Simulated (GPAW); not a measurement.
Runs of GPAW 26.7.0 on AlN. The structure is hexagonal, space group P6_3mc (No. 186). The conventional cell has a = 3.113 Å, b = 3.113 Å, c = 4.981 Å, α = 90.00°, β = 90.00°, γ = 120.00°. Al (site symmetry 3m) has 4 N at 1.89 Å as nearest neighbours. N (site symmetry 3m) has 4 Al at 1.89 Å as nearest neighbours. 

```tsv
task	level	potentials or basis	cell	band path	band points	optimizer	fmax	max steps	gap on the mesh (eV)	pressure (GPa)	relaxed volume (Å³/atom)	largest force (eV/Å)
band structure	WC	PAW data sets generated in the run's folder for this functional, pw	as given	GMKGALHA,LM,KH	80	-	-	-	(a)	0.9	-	0.13
band structure	PW91	PAW data sets generated in the run's folder for this functional, pw	as given	GMKGALHA,LM,KH	80	-	-	-	4.27	3.8	-	0.13
relaxation of cell and atoms	rSCAN	GPAW PAW data sets (gpaw-data 1.2.1), pw	relaxed	-	-	FIRE	0.02 eV/Å	60	4.96	-0.2	(b)	0.02
relaxation of cell and atoms	BP86	PAW data sets generated in the run's folder for this functional, pw	relaxed	-	-	LBFGS	0.01 eV/Å	40	4.08	0.0	(c)	0.01
```

Alike in all rows: no spin polarisation; k mesh 7 × 7 × 4; cutoff (eV) 800; smearing fermi-dirac 0.05 eV.

Task: Estimate the missing entries.

Result: (a) 4.16; (b) 10.39; (c) 10.70.

Caveats: the real-space grid changes only in steps as the cell moves (some runs); the PAW data sets were made with another functional, which shifts forces and pressure a little (some runs).

Runs at the PBE level aren't shown here.

Wall time of the runs with 4 atoms in the input: WC band structure, 26 s; PW91 band structure, 29 s; BP86 cell relaxation, 53 s; rSCAN cell relaxation, 9 min. They ran on one thread of AMD EPYC 9R45 (Zen 5) or Intel Xeon 6975P-C (Granite Rapids). Each time covers all that its run computed. The hosts were shared with other jobs, which can slow a run.
